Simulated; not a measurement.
**MgZn2O3 under changes of volume**

One of the cells (10.023 Å³/atom); the others are scaled copies at fixed shape and fractional positions:

```
CELL_PARAMETERS angstrom
3.05260 0.00000 0.00000
-1.52630 2.64363 0.00000
0.00000 0.00000 7.45204
ATOMIC_POSITIONS crystal
Zn 0.66667 0.33333 0.33158
Zn 0.33333 0.66667 0.66842
Mg 0.00000 0.00000 0.00000
O 0.00000 0.00000 0.50000
O 0.66667 0.33333 0.83930
O 0.33333 0.66667 0.16070
```

The cell comes from a database or a generator and needn't be the stable form of this composition.

```yaml
Program: an electronic-structure code
Functional: PBE
Potentials_or_basis: built-in PAW
Cutoff: "420 eV (not typed: the program's choice for these potentials)"
k_mesh: 10 × 10 × 4
Occupations: fermi-dirac, width 0.05 eV
Spin: no spin polarisation
```

| volume (Å³/atom) | energy over the lowest point (meV/atom) | pressure (GPa) | gap on the mesh (eV) | largest force (eV/Å) |
| --- | --- | --- | --- | --- |
| 9.422 | 16.77 | 10.3 | 2.06 | 0.062 |
| 9.622 | 6.46 | 6.2 | 1.94 | 0.040 |
| 9.822 | ? | ? | ? | ? |
| 10.023 | 0.00 | -0.8 | 1.72 | 0.020 |
| 10.223 | 2.84 | -3.7 | 1.61 | 0.012 |
| 10.424 | 9.22 | -6.4 | 1.51 | 0.024 |
| 10.624 | 18.76 | -8.8 | 1.42 | 0.035 |

What does the run at 9.822 Å³/atom give?

Energy over the lowest point 1.01 meV/atom; pressure 2.5 GPa; gap on the mesh 1.83 eV; largest force 0.029 eV/Å.

Worked out: A Birch-Murnaghan fit of order 3 (a polynomial in V^(-2/3)) to the other rows has its minimum at 9.97 Å³/atom with B0 = V·E''(V) = 160 GPa and B' = 4.4 at fixed shape and positions, which overstates the stiffness. It gives 1.05 meV/atom at 9.822 Å³/atom, against the run's 1.01, and -dE/dV = 2.5 GPa, against 2.5. A straight line through the other rows of the gap, of slope -5.36 eV per unit of ln V (its deformation potential), gives 1.83 eV, against the run's 1.83.

Energies are extrapolated to zero smearing.

Run times: 7 timed runs behind this (PBE single point; inputs of 6 atoms) needed 1.4 to 1.9 s of wall time each (median 1.6 s), on 2 threads of AMD EPYC 9B14 (Zen 4). Launch command: `dft run input.yaml --threads 2 --pin off --max-ram 5120MiB --backend cpu --events-out ev --progress --plain --runs-dir out`. The hosts were shared, and the program was a development build.
